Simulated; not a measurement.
The geometry is COD entry 1523300, unchecked; take it as a test cell.

ScPt$_{3}$: DFT, PBE, all-electron LAPW, scalar-relativistic.

Command: `dft run input.yaml --threads 1 --pin off --max-ram 3072MiB --backend cpu --events-out ev --progress --plain --runs-dir out` The run took 2.5 min on 1 thread of Intel(R) Xeon(R) Platinum 8488C (Sapphire Rapids) (shared host).

```yaml
crystal:
  lattice:
    - [3.954, 0.0, 0.0]
    - [0.0, 3.954, 0.0]
    - [0.0, 0.0, 3.954]
  atoms:
    - { symbol: Sc, position: [0.0, 0.0, 0.0] }
    - { symbol: Pt, position: [0.0, 0.5, 0.5] }
    - { symbol: Pt, position: [0.5, 0.0, 0.5] }
    - { symbol: Pt, position: [0.5, 0.5, 0.0] }
kpoints:
  mp_grid: { grid: [9, 9, 9] }
  band_path:
    path:
      - [0.0, 0.0, 0.0]
      - [0.0, 0.5, 0.0]
      - [0.5, 0.5, 0.0]
      - [0.0, 0.0, 0.0]
      - [0.5, 0.5, 0.5]
      - [0.0, 0.5, 0.0]
      - [0.5, 0.5, 0.5]
      - [0.5, 0.5, 0.0]
    npoints: 14
scf:
  occupations: { method: fermi_dirac, width: 0.03 }
hamiltonian:
  xc: pbe
  pseudopotentials: { kind: all_electron, lapw: { basis_error: 0.0005 } }
output:
  forces: true
  stress: true
  eigenvalues: true
  populations: true
  dos: { projected: true, de: 0.2, e_range: [-14, 8] }
```

Output:

```
Sc: projections on atomic orbitals take those of the free atom 1s2 2s2 2p6 3s2 3p6 3d1 4s2, of charge +0.00 (hamiltonian.pseudopotentials.projection_atoms)
Pt: projections on atomic orbitals take those of the free atom 1s2 2s2 2p6 3s2 3p6 3d10 4s2 4p6 4d10 4f14 5s2 5p6 5d9 6s1, of charge +0.00 (hamiltonian.pseudopotentials.projection_atoms)
LAPW: plane waves up to 8.647 Å⁻¹, error target 5.0e-4 eV per atom; small_component_spin mean_spin; Sc in spheres of 1.398 Å, 11 of its electrons in bands, Dirac shells []; Pt in spheres of 1.398 Å, 42 of its electrons in bands, Dirac shells []
Engine: dft
Pseudopotentials: kind: all_electron
Pseudopotential: Sc, LAPW, valence charge 11, Koelling and Harmon's equation, gaussian nucleus
Pseudopotential: Pt, LAPW, valence charge 42, Koelling and Harmon's equation, gaussian nucleus
Functional definition: PBE
  parameter kappa = 0.804
  parameter beta = 0.06672455060314922
  exchange = pbe_x(kappa = kappa, mu = beta*pi^2/3)
  correlation = pbe_c(beta = beta)
Crystal: 4 atoms, lattice volume = 61.817 Å³
Basis set: ecut = 284.8976639619651 eV, 691 PW (Γ), exchange–correlation at level 2
Bands: 83, of which v1, the nominal top of the filled ones, is band 69 counted from 1 (68 counted from 0)
Symmetry: 48 space group operations
Space group: Pm-3m (ITA 221), of the structure as read, at distance tolerance 4.0e-5 Å
k-points: 35 of 729
Non-local potential: Sc, projectors of the file, none
Non-local potential: Pt, projectors of the file, none
Initial density: superposition of atomic densities (chi_scale 0.1, normalization cell, long waves kept (reshape's long-wave potential 0.00 eV rms))
Initial wavefunctions: plane waves of lowest kinetic energy (no species holds an atomic orbital)
Functional: x = pbe(κ = 0.804, μ = 0.2195149727645171), c = pbe(β = 0.06672455060314922)
iter 1 solved again at ethr=2.38e-3 eV; its pass at ethr=1.00e-1 eV (dr2=3.26e0 eV) is discarded
SCF iter   1: F=—  HF=-1523674.019852 eV  |F-HF|=—  |Δ(HF+E_count)|=         —  Δρ=5.23e-2  dr2=3.26e0  ethr=2.38e-3  ⟨swp⟩=2.0  Hψ=18031  notcnv=0
preconditioner: auto → Kerker (q_TF=auto, 3.115 Å⁻¹)  [metal: Δε(μ)=0.032 eV  Ē_g=14.224 eV  σ=0.030 eV  W_gap=0.26  n_scr=26 (ndim 8)  ℏωp=29.5 eV  f_vac=0.000  D(μ)=2.06/eV (n_scr^D=18)]
SCF iter   2: F=—  HF=-1523672.854894 eV  |F-HF|=—  |Δ(HF+E_count)|=    1.16e0  Δρ=2.90e-2  dr2=1.03e0  ethr=2.38e-3  ⟨swp⟩=2.8  Hψ=8568  notcnv=0
iter 3 solved again at ethr=5.37e-5 eV; its pass at ethr=7.53e-4 eV (dr2=7.36e-2 eV) is discarded
SCF iter   3: F=—  HF=-1523671.692088 eV  |F-HF|=—  |Δ(HF+E_count)|=    1.16e0  Δρ=1.06e-2  dr2=7.36e-2  ethr=5.37e-5  ⟨swp⟩=2.0  Hψ=15040  notcnv=0
SCF iter   4: F=—  HF=-1523671.658358 eV  |F-HF|=—  |Δ(HF+E_count)|=         —  Δρ=4.35e-3  dr2=2.98e-2  ethr=5.37e-5  ⟨swp⟩=2.0  Hψ=9016  notcnv=0
the basis was enlarged: its passes take 2.1 MiB over the memory plan, 1 of 1 planned eigensolver slots
SCF iter   5: F=—  HF=-1523671.646054 eV  |F-HF|=—  |Δ(HF+E_count)|=   1.23e-2  Δρ=3.62e-3  dr2=1.65e-2  ethr=2.17e-5  ⟨swp⟩=2.0  Hψ=8088  notcnv=0
SCF iter   6: F=—  HF=-1523671.643914 eV  |F-HF|=—  |Δ(HF+E_count)|=   2.14e-3  Δρ=1.33e-3  dr2=1.86e-3  ethr=1.21e-5  ⟨swp⟩=2.0  Hψ=8529  notcnv=0
SCF iter   7: F=—  HF=-1523671.643323 eV  |F-HF|=—  |Δ(HF+E_count)|=   5.91e-4  Δρ=3.91e-4  dr2=1.20e-4  ethr=1.36e-6  ⟨swp⟩=2.0  Hψ=8528  notcnv=0
SCF iter   8: F=—  HF=-1523671.643238 eV  |F-HF|=—  |Δ(HF+E_count)|=   8.53e-5  Δρ=1.73e-4  dr2=2.45e-5  ethr=8.75e-8  ⟨swp⟩=2.0  Hψ=8527  notcnv=0
SCF iter   9: F=—  HF=-1523671.643236 eV  |F-HF|=—  |Δ(HF+E_count)|=   1.31e-6  Δρ=3.59e-5  dr2=7.36e-7  ethr=1.79e-8  ⟨swp⟩=2.0  Hψ=8526  notcnv=0
SCF iter  10: F=-1523671.643236 eV  HF=-1523671.643236 eV  |F-HF|=7.03e-8  |Δ(HF+E_count)|=   2.63e-7  Δρ=1.10e-5  dr2=8.93e-8  ethr=5.37e-10  ⟨swp⟩=2.4  Hψ=8542  notcnv=0
SCF 1 converged in 10 iterations: F = -1523671.643236 eV  dr2 = 8.93e-8
NSCF: frozen V_eff on 99 k-points
SCF converged after 10 iterations
Free energy (F): -1523671.643236 eV
Harris-Foulkes:  -1523671.643236 eV  (|F-HF|=7.03e-8)
Internal energy: -1523671.635826 eV  (E = F + TS)
E sigma→0 (E₀):  -1523671.639531 eV
Entropy (-TS):   -0.007409 eV (-1.852 meV/atom)
Fermi energy:    25.049877 eV
--- Per-component energies (eV) ---
  E_band       = -10386.574649
  E_kinetic    = 1727657.722478
  E_xc         = -30149.354042
  E_electrostatic = -3221180.004262  (all electrons and nuclei)
  E_smearing   = -0.007409  (= −TS)
  E_closure    = 0.000000  (closes the sum)
  E_atoms      = -1523644.647287  (free atoms, spherical and without spin; not in F)
  Σ components = -1523671.643236   (vs F -1523671.643236, Δ=0.00e0)
  Basis errors (estimates in eV, not in F): energy 9.8e-5 per atom: plane waves 7.5e-5 (3.8e-5 summed), levels above the bands 1.7e-184, relativity 2.2e-8, radial functions 2.2e-5, core shells 4.0e-7; eigenvalues (radial functions only) 8.4e-7; not estimated: angular momenta, meshes, grids; target (lapw.basis_error) 5.0e-4; muffin-tin radii Sc 1.398 Å, Pt 1.398 Å
--- Forces (eV/Å), atoms counted from 1 ---
  atom   1  Sc     0.00000000    -0.00000000    -0.00000000
  atom   2  Pt    -0.00000000    -0.00000000     0.00000000
  atom   3  Pt     0.00000000    -0.00000000    -0.00000000
  atom   4  Pt    -0.00000000     0.00000000     0.00000000
  max |Σ_I F_I| component: 2.88e-30 eV/Å
--- Stress (GPa, compression-positive) ---
        8.636489       0.000000       0.000000
        0.000000       8.636489       0.000000
        0.000000       0.000000       8.636489
  P = ⅓ Tr σ = 8.6365 GPa (86.365 kbar)
--- Band table (eV; the first three rows and the last of 35) ---
  k-point 0: bands = ["-278.1102", "-278.1102", "-278.1102", "-278.1102", "-278.1102", "-278.1102", "-278.1009", "-278.1009", "-278.1009", "-278.0869", "-278.0869", "-278.0869", "-278.0511", "-278.0511", "-278.0511", "-73.3167", "-73.2872", "-73.2872", "-41.8581", "-41.8581", "-41.8581", "-41.8499", "-41.8481", "-41.8481", "-41.8238", "-41.8238", "-41.8238", "-41.8230", "-41.8230", "-41.8230", "-41.8164", "-41.8164", "-41.8164", "-41.8160", "-41.8160", "-41.8160", "-41.7983", "-41.7983", "-41.7983", "-27.6823", "-27.6823", "-27.6823", "-27.4904", "-27.4904", "-27.4904", "-27.3904", "-27.3904", "-27.3904", "-23.9564", "-2.6129", "-2.6129", "-2.6129", "15.8935", "18.6569", "18.9504", "18.9504", "19.2133", "19.2133", "19.2133", "22.2586", "22.2586", "22.2586", "23.9847", "23.9847", "25.0438", "25.5401", "25.5401", "25.5401", "27.4767", "27.4767", "27.4767", "28.4012", "28.4012", "29.4812", "29.4812", "29.4812", "34.2098", "34.2098", "36.3307", "36.3307", "36.3307", "37.6030", "37.6030"]
  k-point 1: bands = ["-278.1102", "-278.1102", "-278.1102", "-278.1102", "-278.1102", "-278.1102", "-278.1009", "-278.1009", "-278.1009", "-278.0869", "-278.0869", "-278.0869", "-278.0511", "-278.0511", "-278.0511", "-73.3159", "-73.2880", "-73.2872", "-41.8581", "-41.8581", "-41.8581", "-41.8498", "-41.8481", "-41.8481", "-41.8238", "-41.8237", "-41.8237", "-41.8230", "-41.8230", "-41.8230", "-41.8164", "-41.8164", "-41.8164", "-41.8160", "-41.8160", "-41.8160", "-41.7983", "-41.7983", "-41.7983", "-27.6774", "-27.6774", "-27.6743", "-27.4918", "-27.4918", "-27.4908", "-27.4000", "-27.3941", "-27.3941", "-23.9551", "-2.6201", "-2.6141", "-2.6141", "16.0541", "18.7563", "19.0121", "19.0831", "19.2680", "19.3117", "19.3117", "22.1688", "22.2992", "22.2992", "23.8524", "23.9973", "24.9042", "24.9575", "24.9575", "25.5405", "26.5385", "27.6754", "27.6754", "28.3302", "28.5570", "29.4684", "29.7505", "29.7505", "33.7091", "34.7824", "36.4275", "36.4275", "36.6312", "37.4034", "37.7658"]
  k-point 2: bands = ["-278.1102", "-278.1102", "-278.1102", "-278.1102", "-278.1102", "-278.1102", "-278.1009", "-278.1009", "-278.1009", "-278.0869", "-278.0869", "-278.0869", "-278.0511", "-278.0511", "-278.0511", "-73.3137", "-73.2902", "-73.2872", "-41.8581", "-41.8581", "-41.8581", "-41.8497", "-41.8483", "-41.8481", "-41.8238", "-41.8237", "-41.8237", "-41.8231", "-41.8231", "-41.8230", "-41.8164", "-41.8164", "-41.8164", "-41.8161", "-41.8161", "-41.8160", "-41.7983", "-41.7983", "-41.7983", "-27.6638", "-27.6638", "-27.6509", "-27.4962", "-27.4962", "-27.4916", "-27.4274", "-27.4034", "-27.4034", "-23.9519", "-2.6384", "-2.6170", "-2.6170", "16.5177", "19.0253", "19.1728", "19.4221", "19.4626", "19.6033", "19.6033", "21.9270", "22.3840", "22.3840", "23.4826", "23.9494", "23.9494", "24.0059", "24.5153", "24.9311", "25.5415", "27.5235", "27.5235", "28.1429", "28.4315", "29.4382", "30.7086", "30.7086", "32.8934", "35.4454", "36.2724", "36.2724", "36.9981", "37.3895", "38.5540"]
  k-point 34: bands = ["-278.1102", "-278.1102", "-278.1102", "-278.1102", "-278.1102", "-278.1102", "-278.1009", "-278.1009", "-278.1009", "-278.0869", "-278.0869", "-278.0869", "-278.0511", "-278.0511", "-278.0511", "-73.2975", "-73.2966", "-73.2966", "-41.8591", "-41.8591", "-41.8559", "-41.8487", "-41.8487", "-41.8487", "-41.8239", "-41.8239", "-41.8239", "-41.8229", "-41.8229", "-41.8229", "-41.8173", "-41.8173", "-41.8173", "-41.8151", "-41.8151", "-41.8151", "-41.7994", "-41.7978", "-41.7978", "-27.7798", "-27.6372", "-27.6359", "-27.6359", "-27.4220", "-27.4220", "-27.3927", "-27.3927", "-27.3922", "-23.9508", "-2.6407", "-2.6384", "-2.6384", "18.4802", "18.5836", "18.5836", "19.2292", "21.2657", "21.2657", "21.3798", "22.0643", "22.2517", "22.2517", "22.8426", "22.8426", "24.2019", "24.3834", "24.3834", "25.0990", "25.2446", "26.0154", "26.0154", "27.6749", "27.6749", "28.1235", "29.0494", "29.0494", "32.0738", "32.0738", "32.4154", "35.7404", "39.4998", "39.5407", "39.5407"]
--- Löwdin populations: 4 sites ---
  site symbol       q [e]
     0     Sc     20.8246
     1     Pt     77.8958
     2     Pt     77.8958
     3     Pt     77.8958
  spilling = 0.001914 (of n_electrons = 255.000000)
```

populations.tsv:

```
# site	symbol	l	j	q
# orbitals = lowdin
# n_electrons = 255.000000
# spilling = 0.001914
# projection_atom_Sc: 1s2 2s2 2p6 3s2 3p6 3d1 4s2
# projection_atom_Pt: 1s2 2s2 2p6 3s2 3p6 3d10 4s2 4p6 4d10 4f14 5s2 5p6 5d9 6s1
0	Sc	0_1S	-	1.999985
0	Sc	0_2S	-	1.999106
0	Sc	0_3S	-	1.973598
0	Sc	0_4S	-	0.874242
0	Sc	1_2P	-	5.999992
0	Sc	1_3P	-	5.995052
0	Sc	2_3D	-	1.982607
1	Pt	0_1S	-	2.000000
1	Pt	0_2S	-	1.999985
1	Pt	0_3S	-	1.999812
1	Pt	0_4S	-	1.998165
1	Pt	0_5S	-	1.975363
1	Pt	0_6S	-	0.975763
1	Pt	1_2P	-	6.000000
1	Pt	1_3P	-	5.999999
1	Pt	1_4P	-	5.999940
1	Pt	1_5P	-	5.994272
1	Pt	2_3D	-	10.000000
1	Pt	2_4D	-	9.999984
1	Pt	2_5D	-	8.952545
1	Pt	3_4F	-	13.999981
2	Pt	0_1S	-	2.000000
2	Pt	0_2S	-	1.999985
2	Pt	0_3S	-	1.999812
2	Pt	0_4S	-	1.998165
2	Pt	0_5S	-	1.975363
2	Pt	0_6S	-	0.975763
2	Pt	1_2P	-	6.000000
2	Pt	1_3P	-	5.999999
2	Pt	1_4P	-	5.999940
2	Pt	1_5P	-	5.994272
2	Pt	2_3D	-	10.000000
2	Pt	2_4D	-	9.999984
2	Pt	2_5D	-	8.952545
2	Pt	3_4F	-	13.999981
3	Pt	0_1S	-	2.000000
3	Pt	0_2S	-	1.999985
3	Pt	0_3S	-	1.999812
3	Pt	0_4S	-	1.998165
3	Pt	0_5S	-	1.975363
3	Pt	0_6S	-	0.975763
3	Pt	1_2P	-	6.000000
3	Pt	1_3P	-	5.999999
3	Pt	1_4P	-	5.999940
3	Pt	1_5P	-	5.994272
3	Pt	2_3D	-	10.000000
3	Pt	2_4D	-	9.999984
3	Pt	2_5D	-	8.952545
3	Pt	3_4F	-	13.999981
```

Spin polarisation is left out, and whether a magnetic state lies lower isn't shown here.
